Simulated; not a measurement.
The system is BiClO.

```
Bi Cl O
1.0
     3.88551    0.00000    0.00000
     0.00000    3.88551    0.00000
     0.00000    0.00000    7.34890
Bi Cl O
2 2 2
Direct
  0.00000 0.50000 0.67096
  0.50000 0.00000 0.32904
  0.50000 0.00000 0.85280
  0.00000 0.50000 0.14720
  0.50000 0.50000 0.50000
  0.00000 0.00000 0.50000
```

Program: an electronic-structure code. Alike in all runs: potentials or basis built-in PAW; cell as given.

Problem. Order these runs on this cell by their band gap on the k mesh, lowest first.
A. level r2SCAN; spin SOC, no magnetisation; k mesh 5 × 5 × 3; cutoff (eV) 500; smearing fermi-dirac 0.05 eV; points for each segment of the path 14
B. level r2SCAN; spin off; k mesh 7 × 7 × 4; cutoff (eV) 500; smearing fermi-dirac 0.05 eV; points for each segment of the path 14
C. level PBE; spin off; k mesh 7 × 7 × 4; cutoff (eV) 420; smearing gaussian 0.012 eV

Solution. C (2.64 eV), A (2.82 eV), B (3.05 eV).

Caveats: spin-orbit coupling is left out, which as a rule narrows the gap of such compounds by several tenths of an eV (some runs); odd divisions of the mesh miss points on the zone boundary, where band edges often lie, so the gap on the mesh can be too wide (some runs); the k mesh misses the band edges, so the gap on the mesh is wider than the one along the path (some runs).

Wall time of the runs with 6 atoms in the input: PBE single point, 1.9 s on 2 threads of Intel Xeon 6975P-C (Granite Rapids); r2SCAN band structure, 11 s on 2 threads of Intel Xeon 6975P-C (Granite Rapids); r2SCAN band structure with spin-orbit coupling, 4.6 min on 2 threads of Arm Neoverse V2. Each time covers all that its run computed. The hosts were shared, so the times are rough. The program was a development build.
